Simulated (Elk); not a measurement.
Li2S:

```
CELL_PARAMETERS angstrom
0.00000 2.84450 2.84450
2.84450 0.00000 2.84450
2.84450 2.84450 0.00000
ATOMIC_POSITIONS crystal
S 0.00000 0.00000 0.00000
Li 0.75000 0.75000 0.75000
Li 0.25000 0.25000 0.25000
```

Base run:

```yaml
Program: Elk 11.2.3 (patched build)
Functional: PBEsol
Potentials_or_basis: APW+lo
rgkmax: 8
k_mesh: 8 × 8 × 8
Occupations: fermi-dirac, width 0.05 eV
Spin: no spin polarisation
```

Its results: band gap on the k mesh 3.23 eV, indirect (least direct gap 4.13 eV).

The run is repeated on the same cell with these changes: functional from PBEsol to LDA. What comes out?

Band gap on the k mesh 3.17 eV, indirect (least direct gap 4.08 eV).

Not every run made on this cell is shown here.

Of two timed runs behind this (inputs of 3 atoms), the shorter needed 7.5 s of wall time and the longer 7.8 s, on 8 threads of Arm Neoverse V2. The hosts were shared with other jobs, which can slow a run.
